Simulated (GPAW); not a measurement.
SnO:

```xyz
4
Lattice="3.8137 0.0000 0.0000 0.0000 3.8137 0.0000 0.0000 0.0000 4.8869" Properties=species:S:1:pos:R:3 pbc="T T T"
Sn    1.9068    0.0000    3.7367
Sn    0.0000    1.9068    1.1503
O     0.0000    0.0000    0.0000
O     1.9068    1.9068    0.0000
```

The cell is a database's computed one.

```yaml
Program: GPAW 26.7.0
Task: relaxation of cell and atoms
Functional: PBEsol
Dispersion: D3(BJ)+ATM
Potentials_or_basis: PAW data sets generated in the run's folder for this functional
Cutoff: 800 eV
Basis: pw
k_mesh: 5 × 5 × 4
Occupations: fermi-dirac, width 0.05 eV
Spin: no spin polarisation
```

At the start: pressure -3.0 GPa; volume 17.77 Å³/atom.

Q: Where does the relaxation end?

A: Over 12 steps the energy falls by 15.3 meV/atom and the volume is 16.18 Å³/atom (-9.0 %); space group P4/nmm (No. 129, to 0.05 Å).

Step by step:
```tsv
step	energy change (eV)	largest force (eV/Å)	pressure (GPa)	volume (Å³)
1	0.0000	0.0209	-2.98	71.08
2	-0.0043	0.0628	-2.68	70.83
3	-0.0272	0.4022	0.28	68.24
4	-0.0312	0.3553	0.41	67.83
5	-0.0416	0.0330	0.09	66.51
6	-0.0427	0.0406	-0.02	66.25
7	-0.0449	0.1261	-0.18	65.92
8	-0.0498	0.2335	-0.43	65.30
9	-0.0556	0.2498	-0.49	64.68
10	-0.0596	0.1494	-0.31	64.51
11	-0.0611	0.0328	-0.09	64.65
12	-0.0612	0.0019	-0.01	64.70
```

Final structure:
```
Sn O
1.0
     3.76258    0.00000    0.00000
     0.00000    3.76258    0.00000
     0.00000    0.00000    4.57032
Sn O
2 2
Cartesian
  1.8813 0.0000 3.4149
  0.0000 1.8813 1.1555
  0.0000 0.0000 0.0000
  1.8813 1.8813 0.0000
```

Caveat: the real-space grid changes only in steps as the cell moves; pairwise dispersion overbinds metals, which lowers pressure and volume.

Timing: the GPAW run behind this (4 atoms in its input) took 6.3 min of wall time on one thread of Arm Neoverse V1. The host was shared with other jobs, which can slow a run.
